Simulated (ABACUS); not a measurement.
# SnS (Cmcm) in ABACUS: further runs

One crystal, SnS, is run at these levels: PBEsol, PBE; tasks: single point, relaxation of cell and atoms.

Program: ABACUS 3.10.1. These are calculated values, not measurements. Logs are shortened: lines on timing, memory, paths and dates and some standing lists are left out, and cuts for length are marked.

### 1 The structure

It takes space group Cmcm (No. 63, orthorhombic). Conventional cell: a = 4.148 Å, b = 11.480 Å, c = 4.177 Å, α = 90.00°, β = 90.00°, γ = 90.00°. Around Sn (site symmetry m2m) lie 5 S at 2.63 to 2.96 Å. Around S (site symmetry m2m) lie 5 Sn at 2.63 to 2.96 Å.

Measurements of this composition are mostly on another form, of space group No. 62.

### 2 Single point, PBEsol

File INPUT:

```
INPUT_PARAMETERS
suffix              SnS
calculation         scf
basis_type          pw
pseudo_dir          ./
symmetry            1
dft_functional      pbesol
ecutwfc             73
pseudo_rcut         10
nspin               1
nbands              30
ks_solver           dav
smearing_method     fd
smearing_sigma      0.00367493
scf_thr             1e-08
scf_nmax            100
mixing_type         broyden
mixing_beta         0.7
cal_force           1
cal_stress          1
out_chg             1
kpar                4
```

File STRU:

```
ATOMIC_SPECIES
Sn 118.7100 Sn_ONCV_PBE-1.2.upf
S 32.0600 S_ONCV_PBE-1.2.upf

LATTICE_CONSTANT
1.8897261246

LATTICE_VECTORS
2.0740000000 -5.7400000000 0.0000000000
2.0740000000 5.7400000000 0.0000000000
0.0000000000 0.0000000000 4.1770000000

ATOMIC_POSITIONS
Direct

Sn
0.0
2
0.1200000000 0.8800000000 0.7500000000 1 1 1
0.8800000000 0.1200000000 0.2500000000 1 1 1

S
0.0
2
0.3490000000 0.6510000000 0.7500000000 1 1 1
0.6510000000 0.3490000000 0.2500000000 1 1 1
```

File KPT:

```
K_POINTS
0
Gamma
6 6 6 0 0 0
```

Potentials or basis: SG15 ONCV 1.2 PBE, plane waves.

Run with:

```console
OMP_NUM_THREADS=1 mpirun -np 4 abacus > log
```

running log:

```text
ABACUS v3.10.1

               Atomic-orbital Based Ab-initio Computation at UStc

 ------------------------------------------------------------------------------------

 READING GENERAL INFORMATION
                           global_out_dir = OUT.SnS/
                           global_in_card = INPUT
                               pseudo_dir = ./
                              orbital_dir =
                                    DSIZE = 4
                                    GSIZE = 1

 READING UNITCELL INFORMATION
                                    ntype = 2
                  lattice constant (Bohr) = 1.88973
              lattice constant (Angstrom) = 1

 READING ATOM TYPE 1
                               atom label = Sn
                      L=0, number of zeta = 1
                      L=1, number of zeta = 1
                      L=2, number of zeta = 1
             number of atom for this type = 2

 READING ATOM TYPE 2
                               atom label = S
                      L=0, number of zeta = 1
                      L=1, number of zeta = 1
                      L=2, number of zeta = 1
             number of atom for this type = 2

                        TOTAL ATOM NUMBER = 4
DIRECT COORDINATES
    atom                   x                   y                   z     mag                  vx                  vy                  vz
taud_Sn1            0.1200000000        0.8800000000        0.7500000000  0.0000        0.0000000000        0.0000000000        0.0000000000
taud_Sn2            0.8800000000        0.1200000000        0.2500000000  0.0000        0.0000000000        0.0000000000        0.0000000000
taud_S1            0.3490000000        0.6510000000        0.7500000000  0.0000        0.0000000000        0.0000000000        0.0000000000
taud_S2            0.6510000000        0.3490000000        0.2500000000  0.0000        0.0000000000        0.0000000000        0.0000000000

                          Volume (Bohr^3) = 671.138
                             Volume (A^3) = 99.4522

 Lattice vectors: (Cartesian coordinate: in unit of a_0)
               +2.074               -5.74                  +0
               +2.074               +5.74                  +0
                   +0                  +0              +4.177
 Reciprocal vectors: (Cartesian coordinate: in unit of 2 pi/a_0)
             +0.24108           -0.087108                  +0
             +0.24108           +0.087108                  -0
                   -0                  -0           +0.239406
 The esolver type has been set to : ksdft_pw

                PAO radial cut off (Bohr) = 10

 Read in pseudopotential file is Sn_ONCV_PBE-1.2.upf
                     pseudopotential type = NC
          exchange-correlation functional = PBE
                 nonlocal core correction = 0
                        valence electrons = 14
                                     lmax = 2
                           number of zeta = 0
                     number of projectors = 6
                           L of projector = 0
                           L of projector = 0
                           L of projector = 1
                           L of projector = 1
                           L of projector = 2
                           L of projector = 2
 XC functional updated to : pbesol
          exchange-correlation functional = PBESOL
                PAO radial cut off (Bohr) = 10

 Read in pseudopotential file is S_ONCV_PBE-1.2.upf
                     pseudopotential type = NC
          exchange-correlation functional = PBE
                 nonlocal core correction = 0
                        valence electrons = 6
                                     lmax = 1
                           number of zeta = 0
                     number of projectors = 4
                           L of projector = 0
                           L of projector = 0
                           L of projector = 1
                           L of projector = 1
 XC functional updated to : pbesol
          exchange-correlation functional = PBESOL
     initial pseudo atomic orbital number = 0

 SETUP THE ELECTRONS NUMBER
            electron number of element Sn = 14
      total electron number of element Sn = 28
             electron number of element S = 6
       total electron number of element S = 12
            AUTOSET number of electrons:  = 40
                           occupied bands = 20
                                   NBANDS = 30
                                   NLOCAL = 36

%%%%%%%%%%%%%%%%%%%%%%%%%%%%%%%%%%%%%%%%%%%%%%%%%%%%%%%%%%%%%%%%%%%%%%%%%%%%%%%%%%%%%%%%%%%%%%%%%%%%%%%%%%
 Warning: the number of valence electrons in pseudopotential > 4 for Sn: [Kr] 4d10 5s2 5p2
 Pseudopotentials with additional electrons can yield (more) accurate outcomes, but may be less efficient.
 If you're confident that your chosen pseudopotential is appropriate, you can safely ignore this warning.
%%%%%%%%%%%%%%%%%%%%%%%%%%%%%%%%%%%%%%%%%%%%%%%%%%%%%%%%%%%%%%%%%%%%%%%%%%%%%%%%%%%%%%%%%%%%%%%%%%%%%%%%%%

 SETUP THE PLANE WAVE BASIS
 energy cutoff for charge/potential (unit:Ry) = 292
            fft grid for charge/potential = [ 64, 64, 45 ]
                        fft grid division = [ 1, 1, 1 ]
        big fft grid for charge/potential = [ 64, 64, 45 ]
                                     nbxx = 184320
                                     nrxx = 184320

 SETUP PLANE WAVES FOR CHARGE/POTENTIAL
                    number of plane waves = 56573
                         number of sticks = 1979

 PARALLEL PW FOR CHARGE/POTENTIAL
     PROC   COLUMNS(POT)             PW
        1           1979          56573
 --------------- sum -------------------
        1           1979          56573
                            number of |g| = 7674
                                  max |g| = 26.4045
                                  min |g| = 0

----------- Double Check Mixing Parameters Begin ------------
mixing_type: broyden
mixing_beta: 0.7
mixing_gg0: 1
mixing_gg0_min: 0.1
mixing_ndim: 8
----------- Double Check Mixing Parameters End ------------

 LATTICE VECTORS: (CARTESIAN COORDINATE: IN UNIT OF A0)
               +2.074               -5.74                  +0
               +2.074               +5.74                  +0
                   +0                  +0              +4.177
                       right hand lattice = 1
                                   NORM_A = 6.1032
                                   NORM_B = 6.1032
                                   NORM_C = 4.177
                           ALPHA (DEGREE) = 90
                           BETA  (DEGREE) = 90
                           GAMMA (DEGREE) = 140.268

 The lattice vectors have been changed (STRU_SIMPLE.cif)

(for optimal symmetric configuration:)
                             BRAVAIS TYPE = 11
                     BRAVAIS LATTICE NAME = 11. Orthorhombic C (base-centered)
                                    ibrav = 11
                                    IBRAV = 11
                                  BRAVAIS = BASE CENTERED ORTHORHOMBIC CELL
                       LATTICE CONSTANT A = 4.148
                                B/A RATIO = 2.7676
                                C/A RATIO = 1.00699
Original cell was already a primitive cell.
                        ROTATION MATRICES = 8
              PURE POINT GROUP OPERATIONS = 4
                   SPACE GROUP OPERATIONS = 8
                                       C2 = 1
                                       C3 = 0
                                       C4 = 0
                                       C6 = 0
                                       S1 = 1
                                       S3 = 0
                                       S4 = 0
                                       S6 = 0
                              POINT GROUP = C_2h
                                       C2 = 3
                                       C3 = 0
                                       C4 = 0
                                       C6 = 0
                                       S1 = 3
                                       S3 = 0
                                       S4 = 0
                                       S6 = 0
               POINT GROUP IN SPACE GROUP = D_2h

 SETUP K-POINTS
                                    nspin = 1
                   Input type of k points = Monkhorst-Pack(Gamma)
                                   nkstot = 216
                       right hand lattice = 1
(for reciprocal lattice: )
                             BRAVAIS TYPE = 11
                     BRAVAIS LATTICE NAME = 11. Orthorhombic C (base-centered)
                                    ibrav = 11
                       right hand lattice = 1
(for k-lattice: )
                             BRAVAIS TYPE = 11
                     BRAVAIS LATTICE NAME = 11. Orthorhombic C (base-centered)
                                    ibrav = 11
                       right hand lattice = 1
                        ROTATION MATRICES = 8
                               nkstot_ibz = 52
K-POINTS REDUCTION ACCORDING TO SYMMETRY
     IBZ    DIRECT_X    DIRECT_Y    DIRECT_Z  WEIGHT  ibz2bz
       1  0.00000000  0.00000000  0.00000000  0.0046       0
       2  0.16666667  0.00000000  0.00000000  0.0185       1
       3  0.33333333  0.00000000  0.00000000  0.0185       2
       4  0.50000000  0.00000000  0.00000000  0.0093       3
       5  0.16666667  0.16666667  0.00000000  0.0093       7
       6  0.33333333  0.16666667  0.00000000  0.0185       8
[... 22 lines left out ...]
      29  0.33333333  0.00000000  0.33333333  0.0370      74
      30  0.50000000  0.00000000  0.33333333  0.0185      75
[... 22 further k points ...]

                               nkstot now = 52
[... K-POINTS DIRECT COORDINATES: 52 rows ...]

           k-point number in this process = 13
       minimum distributed K point number = 13
[... stars of the k points ...]

[... K-POINTS CARTESIAN COORDINATES: 13 rows ...]

[... K-POINTS DIRECT COORDINATES: 13 rows ...]

 SETUP PLANE WAVES FOR WAVE FUNCTIONS
     energy cutoff for wavefunc (unit:Ry) = 73
              fft grid for wave functions = [ 64, 64, 45 ]
                    number of plane waves = 9269
                         number of sticks = 591

 PARALLEL PW FOR WAVE FUNCTIONS
     PROC   COLUMNS(POT)             PW
        1            591           9269
 --------------- sum -------------------
        1            591           9269

 SETUP NONLOCAL PSEUDOPOTENTIALS IN PLANE WAVE BASIS
 Sn non-local projectors:
 projector 1 L=0
 projector 2 L=0
 projector 3 L=1
 projector 4 L=1
 projector 5 L=2
 projector 6 L=2
 S non-local projectors:
 projector 1 L=0
 projector 2 L=0
 projector 3 L=1
 projector 4 L=1
      TOTAL NUMBER OF NONLOCAL PROJECTORS = 52

 Init Non-Local PseudoPotential table :
 Init Non-Local-Pseudopotential done.

                                     npwx = 7092

 -------------------------------------------
 SELF-CONSISTENT
 -------------------------------------------
                                 init_chg = atomic

 PW ALGORITHM --------------- ION=   1  ELEC=   1--------------------------------

 Notice: Threshold on eigenvalues was too large.
 hsover_error=0.4 > DRHO=0.217079
 Origin diag ethr = 0.01
 New diag ethr = 0.000542698

 Density error is 0.21753679286
                          Error Threshold = 0.000542697613695
----------------------------------------------------------
     Energy           Rydberg                 eV
----------------------------------------------------------
 E_KohnSham     -281.7740603883      -3833.7327698767
 E_Harris       -284.5410025650      -3871.3789495171
 E_Fermi        0.6694826908         9.1087793068
----------------------------------------------------------
[... 63 lines left out ...]
 Density error is 8.52266380894e-09
                          Error Threshold = 4.01472150798e-10
----------------------------------------------------------
     Energy           Rydberg                 eV
----------------------------------------------------------
 E_KohnSham     -281.8462849883      -3834.7154359727
 E_KS(sigma->0) -281.8462832942      -3834.7154129237
 E_Harris       -281.8454841163      -3834.7045395507
 E_band         -12.5642611817       -170.9455432315
 E_one_elec     -75.1650094823       -1022.6724191839
 E_Hartree      55.9665002941        761.4633011186
 E_xc           -37.7741437085       -513.9435915066
 E_Ewald        -224.8736287034      -3059.5626803028
 E_entropy(-TS) -0.0000033881        -0.0000460980
 E_descf        0.0000000000         0.0000000000
 E_exx          0.0000000000         0.0000000000
 E_Fermi        0.6698626356         9.1139487217
----------------------------------------------------------

 charge density convergence is achieved
 final etot is -3834.715436 eV
 EFERMI = 9.1139487217 eV

 STATE ENERGY(eV) AND OCCUPATIONS    NSPIN == 1
 1/13 kpoint (Cartesian) = 0.0000 0.0000 0.0000 (7075 pws)
       1       -12.2273     0.00925926
       2       -12.2269     0.00925926
       3       -12.2097     0.00925926
       4       -12.1978     0.00925926
       5       -12.1923     0.00925926
       6       -12.1903     0.00925926
[... 182 lines left out ...]
      29        17.0681    3.01837e-71
      30        18.5229    6.97426e-84

[... levels at 7 further k points ...]

------------------------------------------------------------------------------------------
 TOTAL-FORCE (eV/Angstrom)
------------------------------------------------------------------------------------------
                       Sn1         0.0000000000        -0.4615237321         0.0000000000
                       Sn2         0.0000000000         0.4615237321         0.0000000000
                        S1         0.0000000000         0.0801660313         0.0000000000
                        S2         0.0000000000        -0.0801660313         0.0000000000
------------------------------------------------------------------------------------------

----------------------------------------------------------------
 TOTAL-STRESS (KBAR)
----------------------------------------------------------------
       -46.5112718393        -0.0000000000         0.0000000000
        -0.0000000000       -31.9344670446         0.0000000000
         0.0000000000         0.0000000000       -47.5947651871
----------------------------------------------------------------
 TOTAL-PRESSURE: -42.013501 KBAR

 --------------------------------------------
 !FINAL_ETOT_IS -3834.7154359727264819 eV
 --------------------------------------------
```

Wall time 40 s (4 MPI ranks of Intel Xeon Platinum 8488C (Sapphire Rapids), shared host); peak memory 0.76 GiB.

Results:

| Item | Value |
| --- | --- |
| Free energy | -3834.7154 eV |
| Pressure | -4.2 GPa |
| Largest force | 0.462 eV/Å |
| Band gap on the k mesh | 0.57 eV, indirect (least direct gap 0.63 eV) |

Forces on the atoms (eV/Å):
```
Sn   0.000 -0.462  0.000
Sn   0.000  0.462  0.000
S    0.000  0.080  0.000
S    0.000 -0.080  0.000
```

Caveat: the potentials were made for another functional, which shifts forces and pressure; spin-orbit coupling is left out, which moves the levels of the heavy elements; the cell was measured hot, at 905 K.

(Continued in part 2 of 2.)
